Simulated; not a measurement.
How the vibrations of Ti change with volume

Method: DFT LDA, scalar-relativistic, plane waves, PAW. Cutoff 420 eV, 20×20×20 k-points (Γ-centred), Fermi-Dirac smearing of 0.15 eV. No spin polarisation. Phonons by linear response, acoustic sum rule imposed.

Relaxed structure:
```xyz
1
Lattice="0.0000 2.0046 2.0046 2.0046 0.0000 2.0046 2.0046 2.0046 0.0000" Properties=species:S:1:pos:R:3 pbc="T T T"
Ti    0.0000    0.0000    0.0000
```

In a metal, frequencies depend on the k mesh and the smearing, soft modes most.

Cells at 0.98 and 1.02 times the equilibrium volume were relaxed in shape and atoms as far as symmetry leaves them free; γ = −d ln ν / d ln V, modes matched by rank. Linear response on a 2×2×2 q mesh; q in fractions of the reciprocal vectors.

Question: Give the frequencies (cm⁻¹) at the three volumes and the mode Grüneisen parameters.

Answer:
| q | 0.98 V | V | 1.02 V | γ | degeneracy |
| --- | --- | --- | --- | --- | --- |
| 0.00 0.00 -0.50 | 79 | 81 | 82 | -1.07 | 2 |
| 0.00 0.00 -0.50 | 214 | 201 | 189 | 3.12 | 1 |
| 0.00 -0.50 -0.50 | 183 | 181 | 178 | 0.65 | 2 |
| 0.00 -0.50 -0.50 | 247 | 235 | 222 | 2.69 | 1 |

Question: What pressures hold the two strained cells, and what bulk modulus follows?

Answer: 2.51 GPa at 0.98 V and -2.30 GPa at 1.02 V, so B = −dP/d ln V ≈ 120 GPa.

This fcc form isn't the element's structure at ambient conditions.

Cost: 6 runs of about 3.1 core-minutes in all, on Intel Xeon Platinum 8488C (Sapphire Rapids) (shared hosts).